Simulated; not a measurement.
SnP2O7: a run for the field gradients

```yaml
crystal:
  lattice:
    - [8.25, 0.0, 0.0]
    - [0.0, 8.25, 0.0]
    - [0.0, 0.0, 8.25]
  atoms:
    - { symbol: Sn, position: [0.0, 0.0, 0.0] }
    - { symbol: Sn, position: [0.5, 0.0, 0.5] }
    - { symbol: Sn, position: [0.5, 0.5, 0.0] }
    - { symbol: Sn, position: [0.0, 0.5, 0.5] }
    - { symbol: P, position: [0.3883161402, 0.3883161402, 0.3883161402] }
    - { symbol: P, position: [0.1116838598, 0.6116838598, 0.8883161402] }
    - { symbol: P, position: [0.8883161402, 0.1116838598, 0.6116838598] }
    - { symbol: P, position: [0.6116838598, 0.8883161402, 0.1116838598] }
    - { symbol: P, position: [0.6116838598, 0.6116838598, 0.6116838598] }
    - { symbol: P, position: [0.8883161402, 0.3883161402, 0.1116838598] }
    - { symbol: P, position: [0.1116838598, 0.8883161402, 0.3883161402] }
    - { symbol: P, position: [0.3883161402, 0.1116838598, 0.8883161402] }
    - { symbol: O, position: [0.5, 0.5, 0.5] }
    - { symbol: O, position: [0.0, 0.5, 0.0] }
    - { symbol: O, position: [0.0, 0.0, 0.5] }
    - { symbol: O, position: [0.5, 0.0, 0.0] }
    - { symbol: O, position: [0.4509295905, 0.2160081393, 0.3959475418] }
    - { symbol: O, position: [0.0490704095, 0.7839918607, 0.8959475418] }
    - { symbol: O, position: [0.9509295905, 0.2839918607, 0.6040524582] }
    - { symbol: O, position: [0.5490704095, 0.7160081393, 0.1040524582] }
    - { symbol: O, position: [0.3959475418, 0.4509295905, 0.2160081393] }
    - { symbol: O, position: [0.8959475418, 0.0490704095, 0.7839918607] }
    - { symbol: O, position: [0.6040524582, 0.9509295905, 0.2839918607] }
    - { symbol: O, position: [0.1040524582, 0.5490704095, 0.7160081393] }
    - { symbol: O, position: [0.2160081393, 0.3959475418, 0.4509295905] }
    - { symbol: O, position: [0.7839918607, 0.8959475418, 0.0490704095] }
    - { symbol: O, position: [0.2839918607, 0.6040524582, 0.9509295905] }
    - { symbol: O, position: [0.7160081393, 0.1040524582, 0.5490704095] }
    - { symbol: O, position: [0.5490704095, 0.7839918607, 0.6040524582] }
    - { symbol: O, position: [0.9509295905, 0.2160081393, 0.1040524582] }
    - { symbol: O, position: [0.0490704095, 0.7160081393, 0.3959475418] }
    - { symbol: O, position: [0.4509295905, 0.2839918607, 0.8959475418] }
    - { symbol: O, position: [0.6040524582, 0.5490704095, 0.7839918607] }
    - { symbol: O, position: [0.1040524582, 0.9509295905, 0.2160081393] }
    - { symbol: O, position: [0.3959475418, 0.0490704095, 0.7160081393] }
    - { symbol: O, position: [0.8959475418, 0.4509295905, 0.2839918607] }
    - { symbol: O, position: [0.7839918607, 0.6040524582, 0.5490704095] }
    - { symbol: O, position: [0.2160081393, 0.1040524582, 0.9509295905] }
    - { symbol: O, position: [0.7160081393, 0.3959475418, 0.0490704095] }
    - { symbol: O, position: [0.2839918607, 0.8959475418, 0.4509295905] }
kpoints:
  mp_grid: { grid: [3, 3, 3] }
scf:
  occupations: { method: fermi_dirac, width: 0.02 }
  max_iter: 50
hamiltonian:
  xc: lda+u
  pseudopotentials: { kind: paw }
output:
  forces: true
  stress: true
  populations: true
  efg:
    quadrupole_moments_barn: { Sn: -0.132, O: -0.02558 }
    contact_densities: true
```

The quadrupole moment typed for Sn is that of the 23.9 keV Mössbauer state of ¹¹⁹Sn; the ground state has I = 1/2 and no quadrupole moment.

```sh
dft run input.yaml --threads 1 --pin off --max-ram 3072MiB --backend cpu --events-out ev --progress --plain --runs-dir out
```

Task: Does this calculation finish, and if not, why?

Result: The program refused the input. The input holds an unknown functional. The program says:

```
Error: YAML parse error: error: line 53 column 7: hamiltonian.xc: unknown variant `lda+u`, expected one of `lda`, `lda-pw`, `pw92`, `pbe`, `pbesol`, `rpbe`, `revpbe`, `blyp`, `pbe0`, `revpbe0`, `b3lyp`, `b3lyp5`, `hse06`, `wpbeh`, `hiss`, `lc_wpbe`, `cam_b3lyp`, `hf`, `r2scan`, `r2scanh`, `r2scan0`, `r2scan50`
  --> <input>:53:7
   |
51 |   max_iter: 50
52 | hamiltonian:
53 |   xc: lda+u
   |       ^ hamiltonian.xc: unknown variant `lda+u`, expected one of `lda`, `lda-pw`, `pw92`, `pbe`, `pbesol`, `rpbe`, `revpbe`, `blyp`, `pbe0`, `revpbe0`, `b3lyp`, `b3lyp5`, `hse06`, `wpbeh`, `hiss`, `lc_wpbe`, `cam_b3lyp`, `hf`, `r2scan`, `r2scanh`, `r2scan0`, `r2scan50`
54 |   pseudopotentials: { kind: paw }
55 | output:
   |
```

Against a sound input the change was `hamiltonian.xc`: pbe → lda+u; `scf.max_iter`: not typed → 50.

With the sound settings the run converges and gives V_zz (10²¹ V/m²) Sn -3.42 (η 0.00), P 4.81 (η 0.00), O13 16.63 (η 0.00), O17 12.64 (η 0.13); a site carries the number of its first atom in the input. These hold for the positions as typed, which a relaxation reached. Without spin–orbit coupling (the program notes it for Sn) the gradients can shift by some per cent, and by up to a factor of two, as the program warns. The database positions were far from equilibrium, so the relaxed structure may not be the compound's real one.
